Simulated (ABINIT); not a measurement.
A calculation with ABINIT 10.8.3 (patched build) of Ta2Se (ASE script, Cartesian positions):

The input run.py:

```python
import json, os
import numpy as np
from ase.units import GPa
from ase.calculators.abinit import Abinit, AbinitProfile
from ase.io import read

atoms = read('Ta2Se.xyz')

profile = AbinitProfile(command='abinit', pp_paths=[os.path.abspath('pseudos')])
params = dict(
    pps='pawxml', xc='PBE',
    ecut=517.0163,
    pawecutdg=1034.0327,
    kptopt=1,
    ngkpt=[8, 8, 3],
    nshiftk=1,
    shiftk=[0.0, 0.0, 0.0],
    ixc=11,
    nband=39,
    occopt=3,
    tsmear=0.05,
    nstep=100,
    tolvrs=1e-09,
    prtwf=0,
    prtden=0,
)

atoms.calc = Abinit(profile=profile, directory='run', **params)
energy = atoms.get_potential_energy()
forces = atoms.get_forces()
stress = atoms.get_stress()
print(f'energy {energy:.6f} eV')
print('forces (eV/A)')
print(np.round(forces, 5))
print('stress (GPa, Voigt, tension positive)', np.round(stress / GPa, 4))
json.dump(dict(energy=energy, forces=forces.tolist(), stress=stress.tolist(), cell=atoms.cell.tolist(), frac=atoms.get_scaled_positions(wrap=False).tolist()), open('results.json', 'w'))
```

Ta2Se.xyz

```xyz
6
Lattice="3.3750000000 0.0000000000 0.0000000000 0.0000000000 3.3750000000 0.0000000000 0.0000000000 0.0000000000 9.8320000000" Properties=species:S:1:pos:R:3 pbc="T T T"
Ta     0.0000000000      1.6875000000      9.0690368000
Ta     1.6875000000      0.0000000000      0.7629632000
Ta     0.0000000000      1.6875000000      2.4058904000
Ta     1.6875000000      0.0000000000      7.4261096000
Se     0.0000000000      1.6875000000      6.2285720000
Se     1.6875000000      0.0000000000      3.6034280000
```

Potentials or basis: JTH PAW PBE v2.0.

Command:

```sh
$ python run.py
```

Question: Write the same calculation in another form: native input, structure from a POSCAR.

Answer: As run:

File run.abi:

```
pp_dirpath "./"
pseudos "Ta.GGA_PBE-JTH.xml, Se.GGA_PBE-JTH.xml"

structure "poscar:POSCAR"
natom 6

ecut 19.0
pawecutdg 38.0

kptopt 1
ngkpt 8 8 3
nshiftk 1
shiftk 0.0 0.0 0.0

ixc 11

nband 39
occopt 3
tsmear 0.05 eV

nstep 100
tolvrs 1.0e-9

iomode 3
prtwf 0
prtden 0
prteig 0
prtebands 0
enunit 1
prtvol 2
```

POSCAR

```
Ta2Se
1.0
    3.3750000000      0.0000000000      0.0000000000
    0.0000000000      3.3750000000      0.0000000000
    0.0000000000      0.0000000000      9.8320000000
Ta Se
4 2
Direct
    0.0000000000      0.5000000000      0.9224000000  Ta
    0.5000000000      0.0000000000      0.0776000000  Ta
    0.0000000000      0.5000000000      0.2447000000  Ta
    0.5000000000      0.0000000000      0.7553000000  Ta
    0.0000000000      0.5000000000      0.6335000000  Se
    0.5000000000      0.0000000000      0.3665000000  Se
```

Potentials or basis: JTH PAW PBE v2.0.

Run with:

```sh
$ abinit run.abi > log 2>&1
```

Both were run:

|  | ASE script, Cartesian positions | native input, structure from a POSCAR |
| --- | --- | --- |
| Pressure | 3.0 GPa | 3.0 GPa |
| Largest force | 0.133 eV/Å | 0.133 eV/Å |
| Band gap on the k mesh | none (metal or under the smearing width) | none (metal or under the smearing width) |
| Valence electrons inside the program's atomic spheres | Ta 10.63, 10.58; Se 4.05 | Ta 10.63, 10.58; Se 4.05 |

Keys that steer only the numerical path or the files written may differ.

Time and hardware: two timed runs behind this (PBE single point; inputs of 6 atoms) took 7.6 min of wall time each, on one thread of Intel Xeon at 2.5 GHz (Skylake/Cascade Lake). The hosts were shared with other jobs, which can slow a run.
